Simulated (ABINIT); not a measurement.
# MgO (Fm-3m) in ABINIT: further runs, part 2 of 2

ABINIT 10.8.3 (patched build). The steps go on from the part before.

### 6 Band structure, BP86

run.abi

```
ndtset 2

pp_dirpath "./"
pseudos "Mg.GGA_PBE-JTH.xml, O.GGA_PBE-JTH.xml"

acell 5.6041865537 5.6041865537 5.6041865537
rprim
     0.0000000000     0.7071067812     0.7071067812
     0.7071067812     0.0000000000     0.7071067812
     0.7071067812     0.7071067812     0.0000000000
ntypat 2
znucl 12 8
natom 2
typat 1 2
xred
     0.0000000000     0.0000000000     0.0000000000
     0.5000000000     0.5000000000     0.5000000000

ecut 23.0
pawecutdg 45.0

ixc -106132

occopt 3
tsmear 0.05 eV

nstep 100

iomode 3
prtwf 0
prteig 0
prtebands 0
prtden1 1
prtvha1 1
prtvclmb1 1
prtpot1 1

kptopt1 1
ngkpt1 11 11 11
nshiftk1 1
shiftk1 0.0 0.0 0.0
nband1 12
tolvrs1 1.0e-9

iscf2 -2
getden2 1
nband2 18
nbdbuf2 4
tolwfr2 1.0e-11
kptopt2 -9
ndivsm2 6
prteig2 1
kptbounds2
     0.0000000000     0.0000000000     0.0000000000
     0.5000000000     0.0000000000     0.5000000000
     0.5000000000     0.2500000000     0.7500000000
     0.3750000000     0.3750000000     0.7500000000
     0.0000000000     0.0000000000     0.0000000000
     0.5000000000     0.5000000000     0.5000000000
     0.6250000000     0.2500000000     0.6250000000
     0.5000000000     0.2500000000     0.7500000000
     0.5000000000     0.5000000000     0.5000000000
     0.3750000000     0.3750000000     0.7500000000
```

Potentials or basis: JTH PAW PBE v2.0.

Started as:

```console
abinit run.abi > log 2>&1
```

run.abo:

```text
.Version 10.8.3 of ABINIT
 DATASET    1 : space group Fm -3 m (#225); Bravais cF (face-center cubic)
================================================================================
 Values of the parameters that define the memory need for DATASET  1.
     intxc =       0    ionmov =       0      iscf =      17    lmnmax =       8
     lnmax =       4     mgfft =      27  mpssoang =       2    mqgrid =    3001
     natom =       2  nloc_mem =       2    nspden =       1   nspinor =       1
    nsppol =       1      nsym =      48    n1xccc =       1    ntypat =       2
    occopt =       3   xclevel =       2
       mpw =         670          nfft =       19683          nkpt =          56
 PAW method is used; the additional fine FFT grid is defined by:
   mgfftf=        36    nfftf =     46656
================================================================================
================================================================================

 DATASET    2 : space group Fm -3 m (#225); Bravais cF (face-center cubic)
================================================================================
 Values of the parameters that define the memory need for DATASET  2.
     intxc =       0    ionmov =       0      iscf =      -2    lmnmax =       8
     lnmax =       4     mgfft =      27  mpssoang =       2    mqgrid =    3001
     natom =       2  nloc_mem =       2    nspden =       1   nspinor =       1
    nsppol =       1      nsym =      48    n1xccc =       1    ntypat =       2
    occopt =       3   xclevel =       2
       mpw =         670          nfft =       19683          nkpt =         103
 PAW method is used; the additional fine FFT grid is defined by:
   mgfftf=        36    nfftf =     46656
================================================================================
================================================================================

--------------------------------------------------------------------------------
------------- Echo of variables that govern the present computation ------------
--------------------------------------------------------------------------------
 -outvars: echo values of preprocessed input variables --------
            acell      5.6041865537E+00  5.6041865537E+00  5.6041865537E+00 Bohr
              amu      2.43050000E+01  1.59994000E+01
             ecut      2.30000000E+01 Hartree
           getden1          0
           getden2          1
             iscf1         17
             iscf2         -2
                       outvar_i_n : Printing only first  50 k-points.
              ixc     -106132
           jdtset        1    2
                       outvar_i_n : Printing only first  50 k-points.
           kptopt1          1
           kptopt2         -9
         kptrlatt       11    0    0      0   11    0      0    0   11
          kptrlen1     6.16460521E+01
          kptrlen2     3.00000000E+01
            natom           2
            nband1         12
            nband2         18
           nbdbuf1          0
           nbdbuf2          4
           ndtset           2
           ndivsm1          0
           ndivsm2          6
            ngfft          27      27      27
          ngfftdg          36      36      36
             nkpt1         56
             nkpt2        103
            nstep         100
             nsym          48
           ntypat           2
                       prtocc : prtvol=0, do not print more k-points.
           occopt           3
        pawecutdg      4.50000000E+01 Hartree
         pawxcdev           0
        prtebands           0
           prteig1          0
           prteig2          1
           prtpot1          1
           prtpot2          0
         prtvclmb1          1
[... 974 lines left out ...]
  8.8740E-01  1.1098E+00  1.2220E+00  1.2526E+00  1.2545E+00  1.4858E+00
 Non-SCF case, kpt  103 (  0.37500  0.37500  0.75000), residuals and eigenvalues=
  5.01E-12  4.81E-12  3.19E-12  3.06E-12  8.89E-13  2.43E-12  3.43E-12  1.57E-12
  1.57E-12  8.14E-12  5.94E-12  2.35E-12  1.21E-12  4.17E-12  6.23E-12  8.21E-12
  4.74E-12  7.09E-05
 -2.4521E+00 -1.2319E+00 -1.2314E+00 -1.2304E+00 -3.7517E-01  7.4306E-02
  1.0263E-01  1.6025E-01  5.7894E-01  6.4340E-01  6.7100E-01  8.7883E-01
  8.8343E-01  1.1321E+00  1.2128E+00  1.2433E+00  1.2664E+00  1.5126E+00

--- !ResultsGS
iteration_state: {dtset: 2, }
comment   : Summary of ground state results
lattice_vectors:
- [  0.0000000,   3.9627583,   3.9627583, ]
- [  3.9627583,   0.0000000,   3.9627583, ]
- [  3.9627583,   3.9627583,   0.0000000, ]
lattice_lengths: [   5.60419,    5.60419,    5.60419, ]
lattice_angles: [ 60.000,  60.000,  60.000, ] # degrees, (23, 13, 12)
lattice_volume:   1.2445798E+02
convergence: {deltae:  0.000E+00, res2:  0.000E+00, residm:  9.996E-12, diffor:  0.000E+00, }
etotal    :  -7.98431511E+01
entropy   :   0.00000000E+00
fermie    :   3.12982505E-01
cartesian_stress_tensor: null
pressure_GPa: null
xred      :
- [  0.0000E+00,   0.0000E+00,   0.0000E+00, Mg]
- [  5.0000E-01,   5.0000E-01,   5.0000E-01,  O]
cartesian_forces: null
force_length_stats: {min: null, max: null, mean: null, }
...

 Integrated electronic density in atomic spheres:
 ------------------------------------------------
 Atom  Sphere_radius  Integrated_density
    1        1.90158          8.30060312
    2        1.41465          4.60553004

================================================================================

 ----iterations are completed or convergence reached----

 Mean square residual over all n,k,spin=   34.032E-13; max=  99.958E-13
 reduced coordinates (array xred) for    2 atoms
       0.000000000000      0.000000000000      0.000000000000
       0.500000000000      0.500000000000      0.500000000000

 cartesian coordinates (angstrom) at end:
    1      0.00000000000000     0.00000000000000     0.00000000000000
    2      2.09700139131405     2.09700139131405     2.09700139131405
 length scales=  5.604186553700  5.604186553700  5.604186553700 bohr
              =  2.965607807855  2.965607807855  2.965607807855 angstroms
 Eigenvalues (hartree) for nkpt= 103  k points:
 kpt#   1, nband= 18, wtk=  1.00000, kpt=  0.0000  0.0000  0.0000 (reduced coord)
  -2.45258   -1.22954   -1.22954   -1.22954   -0.43348    0.20267    0.20267    0.20267
   0.38396    0.78672    0.78672    0.78672    0.93727    0.99534    0.99534    1.11400
   1.11400    1.11400
 kpt#   2, nband= 18, wtk=  1.00000, kpt=  0.0294  0.0000  0.0294 (reduced coord)
  -2.45258   -1.22957   -1.22955   -1.22955   -0.43301    0.19999    0.20215    0.20215
   0.38698    0.77923    0.78791    0.78791    0.94693    0.98699    0.99632    1.11548
   1.11548    1.12136
 kpt#   3, nband= 18, wtk=  1.00000, kpt=  0.0588  0.0000  0.0588 (reduced coord)
  -2.45257   -1.22965   -1.22958   -1.22958   -0.43159    0.19250    0.20063    0.20063
   0.39550    0.76085    0.79143    0.79143    0.96636    0.97178    0.99928    1.11991
   1.11991    1.13903
 kpt#   4, nband= 18, wtk=  1.00000, kpt=  0.0882  0.0000  0.0882 (reduced coord)
  -2.45255   -1.22978   -1.22963   -1.22963   -0.42927    0.18148    0.19820    0.19820
   0.40826    0.73777    0.79710    0.79710    0.93970    1.00419    1.00567    1.12733
   1.12733    1.16068
 kpt#   5, nband= 18, wtk=  1.00000, kpt=  0.1176  0.0000  0.1176 (reduced coord)
[... 381 lines left out ...]
   0.57530    0.65585    0.68602    0.85814    0.91038    1.07335    1.19667    1.25911
   1.27387    1.41327
 kpt# 101, nband= 18, wtk=  1.00000, kpt=  0.4000  0.4000  0.7000 (reduced coord)
  -2.45216   -1.23197   -1.23126   -1.23027   -0.37641    0.07172    0.10449    0.16390
   0.58135    0.65447    0.67435    0.86660    0.89644    1.08978    1.21959    1.24949
   1.26303    1.44763
 kpt# 102, nband= 18, wtk=  1.00000, kpt=  0.3875  0.3875  0.7250 (reduced coord)
  -2.45215   -1.23185   -1.23141   -1.23033   -0.37556    0.07618    0.09938    0.16188
   0.58191    0.65141    0.66908    0.87355    0.88740    1.10980    1.22200    1.25258
   1.25453    1.48575
 kpt# 103, nband= 18, wtk=  1.00000, kpt=  0.3750  0.3750  0.7500 (reduced coord)
  -2.45214   -1.23187   -1.23139   -1.23039   -0.37517    0.07431    0.10263    0.16025
   0.57894    0.64340    0.67100    0.87883    0.88343    1.13212    1.21280    1.24335
   1.26643    1.51256

== END DATASET(S) ==============================================================
================================================================================

 -outvars: echo values of variables after computation  --------
            acell      5.6041865537E+00  5.6041865537E+00  5.6041865537E+00 Bohr
           etotal1    -7.9843151123E+01
            fcart1    -0.0000000000E+00 -0.0000000000E+00 -0.0000000000E+00
                      -0.0000000000E+00 -0.0000000000E+00 -0.0000000000E+00
            rprim      0.0000000000E+00  7.0710678120E-01  7.0710678120E-01
                       7.0710678120E-01  0.0000000000E+00  7.0710678120E-01
                       7.0710678120E-01  7.0710678120E-01  0.0000000000E+00
           strten1    -2.4780131868E-04 -2.4780131868E-04 -2.4780131868E-04
                       0.0000000000E+00  0.0000000000E+00  0.0000000000E+00
           xangst      0.0000000000E+00  0.0000000000E+00  0.0000000000E+00
                       2.0970013913E+00  2.0970013913E+00  2.0970013913E+00
             xred      0.0000000000E+00  0.0000000000E+00  0.0000000000E+00
                       5.0000000000E-01  5.0000000000E-01  5.0000000000E-01
 Calculation completed.
```

What came out:

| Quantity | Value |
| --- | --- |
| Free energy | -2172.6428 eV |
| Pressure | 7.3 GPa |
| Band gap on the k mesh | 4.93 eV, direct |
| Band gap along the path | 4.93 eV, direct |
| Valence electrons inside the program's atomic spheres | Mg 8.30; O 4.61 |

Levels at the corners of the path, in eV from the valence-band top:
```
point  band 6  band 7  band 8  band 9  band 10  band 11
    Γ    0.00    0.00    0.00    4.93    15.89    15.89
    X   -4.08   -1.35   -1.35    9.23    10.17    13.34
    W   -2.96   -2.96   -1.79   11.83    11.83    12.39
    K   -3.49   -2.72   -1.15   10.24    11.99    12.74
    Γ    0.00    0.00    0.00    4.93    15.89    15.89
    L   -4.64   -0.67   -0.67    8.07    12.85    16.51
    U   -3.49   -2.72   -1.15   10.24    11.99    12.74
    W   -2.96   -2.96   -1.79   11.83    11.83    12.39
    L   -4.64   -0.67   -0.67    8.07    12.85    16.51
    K   -3.49   -2.72   -1.15   10.24    11.99    12.74
```

Caveat: the PAW data sets were made with another functional, which shifts forces and pressure a little.

### 7 Summary

```tsv
task	level	dispersion computed by	gap on the mesh (eV)	pressure (GPa)	V0 of scaled cells (Å³/atom)	B0 (GPa)
band structure	HCTH407	-	5.33	9.2	-	-
equation of state	PBEsol	-	-	-	9.38	158
equation of state	RPBE+D4	dftd4 4.3.1	-	-	9.46	147
equation of state	rPW86PBE	-	-	-	-	-
band structure	BP86	-	4.93	7.3	-	-
```

Alike in all rows: potentials or basis JTH PAW PBE v2.0; no spin polarisation; cell as given; k mesh 11 × 11 × 11; cutoff (eV) 626; smearing fermi-dirac 0.05 eV.

Caveats: the PAW data sets were made with another functional, which shifts forces and pressure a little; pressures at fixed basis lie under the slope of the energies (some runs); the minimum lies near or beyond the end of the volumes run (some runs).

Absolute energies hang on the potentials; compare differences alone.

### 8 Comparison with measurements

Step 2. Against the measured gap of MgO, 7.83 eV (quoted in “Electronic structure of alkaline earth and post-transition metal oxides”, 2009, arxiv:0908.1581), the calculated 5.33 eV is off by -2.50 eV. The value is that of HCTH407, without temperature or zero-point motion. The cell is a database's relaxed one, not the measured one, which moves gaps too.

Step 6. Against the measured gap of MgO, 7.83 eV (quoted in “Electronic structure of alkaline earth and post-transition metal oxides”, 2009, arxiv:0908.1581), the calculated 4.93 eV is off by -2.90 eV. The value is that of BP86, without temperature or zero-point motion. The cell is a database's relaxed one, not the measured one, which moves gaps too.
